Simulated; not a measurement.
Wires are cut from relaxed bulk ScCd (Pm-3m, 22.24 Å³/atom, gap on the mesh 0.00 eV); atoms and period are relaxed, and energies count from that bulk.

These are results of DFT PBE, scalar-relativistic, plane waves, PAW, not measurements.

Cutoff 420 eV, Gaussian smearing of 0.05 eV, energies at zero smearing, symmetry of each start kept, no spin polarisation.

| start | atoms | k mesh | excess energy (eV per host atom) | line energy (eV/Å) | period (Å) | gap on the mesh (eV) | highest filled level or Fermi level under vacuum (eV) |
| --- | --- | --- | --- | --- | --- | --- | --- |
| [001] wire, 8 host atoms a period | 8 | 1×1×15 | 0.890 | 2.310 | 3.083 | 0 | - |
| [001] wire, 16 host atoms a period | 16 | 1×1×15 | 0.591 | 2.963 | 3.192 | 0 | 3.59 |

Each run keeps its start's symmetry and one magnetic start, so lower states can exist.

Cost: 2 runs of about 39 core-minutes in all, on AMD EPYC 7R43 (Zen 3) (shared hosts).